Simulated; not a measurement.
A 7-atom cell of Nb2O5 (C2/m) from a materials database at its r2SCAN geometry, run in a plane-wave code at 4 levels of theory. Calculated for a static, non-magnetic cell.

The PBE+SOC input:
```yaml
crystal:
  lattice:
    - [6.4472966702, -1.9119270036, 0.0076663148]
    - [6.4472966702, 1.9119270036, 0.0076663148]
    - [-0.0535720826, 0.0, 3.9822564763]
  atoms:
    - { symbol: Nb, position: [0.8536493279, 0.8536493279, 0.9334856535] }
    - { symbol: Nb, position: [0.1463506721, 0.1463506721, 0.0665143465] }
    - { symbol: O, position: [0.8512226855, 0.8512226855, 0.4879360904] }
    - { symbol: O, position: [0.1487773145, 0.1487773145, 0.5120639096] }
    - { symbol: O, position: [0.0, 0.0, 0.0] }
    - { symbol: O, position: [0.6847881257, 0.6847881257, 0.0039929811] }
    - { symbol: O, position: [0.3152118743, 0.3152118743, 0.9960070189] }
kpoints:
  mp_grid: { grid: [8, 8, 6] }
  band_path:
    path:
      - [0.0, 0.0, 0.0]
      - [-0.271988318, 0.271988318, 0.0]
      - [-0.728011682, -0.271988318, 0.0]
      - [-0.5, -0.5, 0.0]
      - [-0.5, -0.5, 0.5]
      - [-0.7288846746, -0.2711153254, 0.5]
      - [-0.2711153254, 0.2711153254, 0.5]
      - [0.0, 0.0, 0.5]
      - [-0.5, 0.0, 0.5]
      - [0.0, 0.5, 0.5]
    npoints: 1
hamiltonian:
  xc: pbe
scf:
  occupations: { method: fixed }
  n_extra_bands: 10
magnetization:
  noncollinear: true
  spin_orbit: true
output:
  forces: true
  stress: true
  eigenvalues: true
```

Main results, then, where recorded, the levels near the gap in eV from the Fermi energy (columns number the bands from 0), one row a point of the path (Γ, C, C₂, Y₂, M₂, D, D₂, A, L₂, L₂):
```
Crystal: 7 atoms, lattice volume = 98.178 Å³
Symmetry: 4 space group operations + 4 with time reversal
Magnetic group: BNS 12.59 (UNI 66)
```
```
Basis set: ecut = 420 eV, 1943 PW (Γ)
k-points: 114 of 384
SCF converged after 11 iterations
Free energy (F): -11950.021141 eV
Fermi energy:    6.325917 eV
--- Forces (eV/Å), atoms counted from 1 ---
  atom   1  Nb    -0.02802      0.00000      0.16954
  atom   2  Nb      0.02802      0.00000    -0.16954
  atom   3  O       0.03974      0.00000    -0.22385
  atom   4  O     -0.03974      0.00000      0.22385
  atom   5  O       0.00000      0.00000      0.00000
  atom   6  O     -0.06622      0.00000    -0.01957
  atom   7  O       0.06622      0.00000      0.01957
--- Stress (GPa, compression-positive) ---
        3.662969       0.000000       0.039366
        0.000000       3.302734       0.000000
        0.039366       0.000000       4.496686
  P = ⅓ Tr σ = 3.8208 GPa (38.208 kbar)
```
```tsv
band_46	band_47	band_48	band_49	band_50	band_51	band_52	band_53	band_54	band_55	band_56	band_57	band_58	band_59	band_60	band_61
-1.417	-1.417	-1.211	-1.211	-1.027	-1.027	-0.936	-0.936	-0.711	-0.711	2.566	2.566	2.921	2.921	3.215	3.215
-1.655	-1.655	-1.175	-1.175	-1.026	-1.026	-1.002	-1.002	-0.918	-0.918	2.827	2.827	2.961	2.961	3.955	3.955
-1.655	-1.655	-1.175	-1.175	-1.026	-1.026	-1.002	-1.002	-0.918	-0.918	2.827	2.827	2.961	2.961	3.955	3.955
-1.328	-1.328	-1.196	-1.196	-1.174	-1.174	-0.998	-0.998	-0.805	-0.805	2.326	2.326	2.942	2.942	3.164	3.164
-1.596	-1.596	-1.492	-1.492	-1.441	-1.441	-1.027	-1.027	-0.133	-0.133	3.450	3.450	4.709	4.709	4.877	4.877
-2.284	-2.284	-1.794	-1.794	-0.409	-0.409	-0.108	-0.108	-0.051	-0.051	3.026	3.026	4.373	4.373	4.903	4.903
-2.284	-2.284	-1.794	-1.794	-0.409	-0.409	-0.108	-0.108	-0.051	-0.051	3.026	3.026	4.373	4.373	4.903	4.903
-2.023	-2.023	-1.750	-1.750	-1.287	-1.287	-1.122	-1.122	-0.189	-0.189	3.687	3.687	4.685	4.685	5.039	5.039
-2.197	-2.197	-1.534	-1.534	-0.433	-0.433	-0.149	-0.149	0.000	0.000	2.962	2.962	4.430	4.430	4.926	4.926
-2.197	-2.197	-1.534	-1.534	-0.433	-0.433	-0.149	-0.149	0.000	0.000	2.962	2.962	4.430	4.430	4.926	4.926
```

The PBE+SOC gap is indirect, 2.33 eV (L₂ to Y₂), below the direct gap of 2.96 eV at L₂.

r2SCAN. Against the first input these blocks differ (the band path and keys that only write files left aside):
```yaml
hamiltonian:
  xc: r2scan
scf:
  occupations: { method: fixed }
  n_extra_bands: 5
```
(magnetization left out)

```
Basis set: ecut = 500 eV, 2473 PW (Γ)
k-points: 114 of 384
SCF converged after 9 iterations
Free energy (F): -11977.337738 eV
Fermi energy:    5.949140 eV
--- Forces (eV/Å), atoms counted from 1 ---
  atom   1  Nb    -0.00194      0.00000      0.00021
  atom   2  Nb      0.00194      0.00000    -0.00021
  atom   3  O       0.00008      0.00000    -0.00035
  atom   4  O     -0.00008      0.00000      0.00035
  atom   5  O       0.00000      0.00000      0.00000
  atom   6  O       0.00009      0.00000    -0.00024
  atom   7  O     -0.00009      0.00000      0.00024
--- Stress (GPa, compression-positive) ---
        0.012074       0.000000      -0.001306
        0.000000       0.005655       0.000000
       -0.001305       0.000000       0.013949
  P = ⅓ Tr σ = 0.0106 GPa (0.106 kbar)
```
```tsv
band_23	band_24	band_25	band_26	band_27	band_28	band_29	band_30
-1.471	-1.213	-1.085	-0.952	-0.758	2.975	3.321	3.608
-1.683	-1.195	-1.056	-1.046	-0.950	3.238	3.337	4.367
-1.683	-1.195	-1.056	-1.046	-0.950	3.238	3.337	4.367
-1.341	-1.218	-1.205	-1.053	-0.848	2.735	3.331	3.567
-1.600	-1.501	-1.499	-1.055	-0.130	3.871	5.138	5.295
-2.320	-1.824	-0.414	-0.111	-0.050	3.415	4.796	5.316
-2.320	-1.824	-0.414	-0.111	-0.050	3.415	4.796	5.316
-2.010	-1.804	-1.327	-1.132	-0.193	4.108	5.113	5.452
-2.193	-1.574	-0.437	-0.150	0.000	3.356	4.849	5.339
-2.193	-1.574	-0.437	-0.150	0.000	3.356	4.849	5.339
```

The r2SCAN gap is indirect, 2.73 eV (L₂ to Y₂), below the direct gap of 3.36 eV at L₂. The mean stress is close to zero (0.01 GPa).

Q: Another run on the same cell gave
```
Basis set: ecut = 500 eV, 2473 PW (Γ)
k-points: 24 of 64
hybrid outer 1: dexx = +2.552e-3 eV, tail = 1.37e-6 eV
hybrid outer 2: dexx = +1.787e-8 eV, tail = 4.23e-9 eV, Δε = 2.00e-4 eV, ΔF = 3.33e-3 eV/Å
hybrid SCF converged: 2 outer / 12 inner (+5 warm-up)
Free energy (F): -11975.654623 eV
Fermi energy:    5.419244 eV
--- Forces (eV/Å), atoms counted from 1 ---
  atom   1  Nb      0.04235      0.00000    -0.23733
  atom   2  Nb    -0.04235      0.00000      0.23733
  atom   3  O     -0.00794      0.00000      0.29599
  atom   4  O       0.00794      0.00000    -0.29599
  atom   5  O       0.00000      0.00000      0.00000
  atom   6  O       0.03508      0.00000      0.01275
  atom   7  O     -0.03508      0.00000    -0.01275
--- Stress (GPa, compression-positive) ---
       -1.932162       0.000000      -0.047947
        0.000000      -1.419893       0.000000
       -0.047947       0.000000      -2.692930
  P = ⅓ Tr σ = -2.0150 GPa (-20.150 kbar)
```
```tsv
band_23	band_24	band_25	band_26	band_27	band_28	band_29	band_30
-1.497	-1.225	-1.135	-0.962	-0.788	3.789	4.131	4.431
-1.728	-1.220	-1.091	-1.088	-0.970	4.047	4.177	5.231
-1.728	-1.220	-1.091	-1.088	-0.970	4.047	4.177	5.231
-1.370	-1.257	-1.221	-1.100	-0.881	3.540	4.135	4.398
-1.616	-1.568	-1.523	-1.090	-0.131	4.731	6.046	6.193
-2.378	-1.850	-0.426	-0.115	-0.052	4.260	5.701	6.216
-2.378	-1.850	-0.426	-0.115	-0.052	4.260	5.701	6.216
-2.046	-1.860	-1.382	-1.145	-0.198	4.964	6.024	6.357
-2.242	-1.598	-0.450	-0.155	0.000	4.198	5.758	6.240
-2.242	-1.598	-0.450	-0.155	0.000	4.198	5.758	6.240
```
Which level of theory and mesh gave it?

A: It is r2SCANh, judged by the exchange loop and the size of the gap (a near hybrid could fit too), on 4×4×4; the blocks that differ from the first input, but for the band path:
```yaml
kpoints:
  mp_grid: { grid: [4, 4, 4] }
hamiltonian:
  xc: r2scanh
scf:
  occupations: { method: fixed }
  n_extra_bands: 5
```
(magnetization left out)
The r2SCANh gap is indirect, 3.54 eV (L₂ to Y₂), below the direct gap of 4.20 eV at L₂. The mean pressure at these positions is -2.0 GPa, compression counted positive. (The program warns that its thresholds are loose for a hybrid's stress.)

Q: In the first input these blocks are replaced (the band path and keys that only write files left aside):
```yaml
kpoints:
  mp_grid: { grid: [4, 4, 4] }
hamiltonian:
  xc: hse06
scf:
  occupations: { method: fixed }
  n_extra_bands: 5
```
(magnetization left out)
What comes out?

A:
```
Basis set: ecut = 420 eV, 1943 PW (Γ)
k-points: 24 of 64
Exchange kernel: α = 0.2500, screened, ω = 0.2079 Å⁻¹, Wigner–Seitz truncation, v(0) = 1037.0842 eV·Å³, q-mesh 4×4×4
hybrid outer 1: dexx = +4.137e-2 eV, tail = 6.88e-5 eV
hybrid outer 2: dexx = +2.833e-6 eV, tail = 2.32e-8 eV, Δε = 2.43e-3 eV, ΔF = 1.07e-2 eV/Å
hybrid SCF converged: 2 outer / 15 inner (+4 warm-up)
Free energy (F): -11951.102179 eV
Fermi energy:    5.260490 eV
--- Forces (eV/Å), atoms counted from 1 ---
  atom   1  Nb      0.07076      0.00000    -0.42458
  atom   2  Nb    -0.07076      0.00000      0.42458
  atom   3  O       0.02503      0.00000      0.56333
  atom   4  O     -0.02503      0.00000    -0.56333
  atom   5  O       0.00000      0.00000      0.00000
  atom   6  O       0.05299      0.00000      0.03404
  atom   7  O     -0.05299      0.00000    -0.03404
--- Stress (GPa, compression-positive) ---
       -2.745077       0.000000      -0.066608
        0.000000      -1.802612       0.000000
       -0.066607       0.000000      -4.208660
  P = ⅓ Tr σ = -2.9188 GPa (-29.188 kbar)
```
```tsv
band_23	band_24	band_25	band_26	band_27	band_28	band_29	band_30
-1.526	-1.246	-1.182	-0.973	-0.820	3.980	4.316	4.638
-1.762	-1.248	-1.138	-1.130	-0.987	4.237	4.411	5.479
-1.762	-1.248	-1.138	-1.130	-0.987	4.237	4.411	5.479
-1.395	-1.291	-1.245	-1.148	-0.917	3.721	4.319	4.606
-1.639	-1.623	-1.545	-1.119	-0.131	4.967	6.330	6.475
-2.437	-1.864	-0.435	-0.121	-0.053	4.497	5.989	6.499
-2.437	-1.864	-0.435	-0.121	-0.053	4.497	5.989	6.499
-2.097	-1.894	-1.432	-1.161	-0.198	5.189	6.314	6.648
-2.299	-1.613	-0.461	-0.161	0.000	4.431	6.054	6.526
-2.299	-1.613	-0.461	-0.161	0.000	4.431	6.054	6.526
```
The HSE06 gap is indirect, 3.72 eV (L₂ to Y₂), below the direct gap of 4.43 eV at L₂. The mean pressure at these positions is -2.9 GPa, compression counted positive. The stress of a hybrid is loosely converged here.

Small level splittings and stresses of the hybrids carry the error of their coarser meshes.

Totals of different functionals, or with and without spin-orbit coupling, can't be compared.

Only the levels marked +SOC include spin-orbit coupling.

The meshes of the hybrids are coarse, so their gaps aren't converged to the digits shown.

Time and hardware: 7 timed runs behind this (inputs of 7 atoms) needed 11 s to 1.9 min of wall time each (median 56 s), on 2 threads of AMD EPYC 7R13 (Zen 3), plus one NVIDIA H100 GPU for 3 of the runs. For example: PBE band structure, 11 s on 2 threads; r2SCAN single point, 20 s on 2 threads; PBE relaxation, 32 s on 2 threads; r2SCAN relaxation, 56 s on 2 threads; HSE06 single point, 96 s on one NVIDIA H100 GPU, with 2 threads; r2SCANh single point, 1.9 min on one NVIDIA H100 GPU, with 2 threads. This isn't a like-for-like benchmark. The hosts were shared, and the program was a development build.
